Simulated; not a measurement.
# Ga under changes of volume

One of the cells (18.685 Å³/atom); the others are scaled copies at fixed shape and fractional positions:

```xyz
2
Lattice="1.4500 -4.0650 0.0000 1.4500 4.0650 0.0000 0.0000 0.0000 3.1700" Properties=species:S:1:pos:R:3 pbc="T T T"
Ga    1.4500    2.9837    2.3775
Ga    1.4500   -2.9837    0.7925
```

This isn't the form of Ga at room conditions, which is orthorhombic.

| Quantity | Value |
| --- | --- |
| Program | unnamed code |
| Functional | r2SCAN |
| Potentials or basis | all-electron LAPW, scalar-relativistic |
| Cutoff | 257 eV (chosen from the basis error) |
| Basis error allowed | 0.001 eV/atom |
| k mesh | 10 × 10 × 8 |
| Occupations | fermi-dirac, width 0.05 eV |
| Spin | no spin polarisation |

| volume (Å³/atom) | energy over the lowest point (meV/atom) | pressure (GPa) | largest force (eV/Å) |
| --- | --- | --- | --- |
| 17.564 | 3.58 | 2.2 | 0.270 |
| 17.937 | 0.23 | 0.7 | 0.258 |
| 18.311 | 0.00 | -0.5 | 0.250 |
| 18.685 | 2.55 | -1.7 | 0.244 |
| 19.058 | ? | ? | ? |
| 19.432 | 14.93 | -3.6 | 0.232 |
| 19.806 | 24.24 | -4.3 | 0.226 |

Task: What does the run at 19.058 Å³/atom give?

Result: Energy over the lowest point 7.61 meV/atom; pressure -2.7 GPa; largest force 0.238 eV/Å.

Worked out: A Birch-Murnaghan fit of order 3 (a polynomial in V^(-2/3)) to the other rows has its minimum at 18.15 Å³/atom with B0 = V·E''(V) = 61 GPa and B' = 4.4 at fixed shape and positions, which overstates the stiffness. It gives 7.61 meV/atom at 19.058 Å³/atom, against the run's 7.61, and -dE/dV = -2.7 GPa, against -2.7.

Energies are extrapolated to zero smearing.

Time and hardware: 7 timed runs behind this (r2SCAN single point; inputs of 2 atoms) took 34 to 41 s of wall time each (median 37 s), on one thread of AMD EPYC 7R43 (Zen 3). Launch command: `dft run input.yaml --threads 1 --pin off --max-ram 3072MiB --backend cpu --events-out ev --progress --plain --runs-dir out`. The hosts were shared, so the times are rough. The program was a development build.
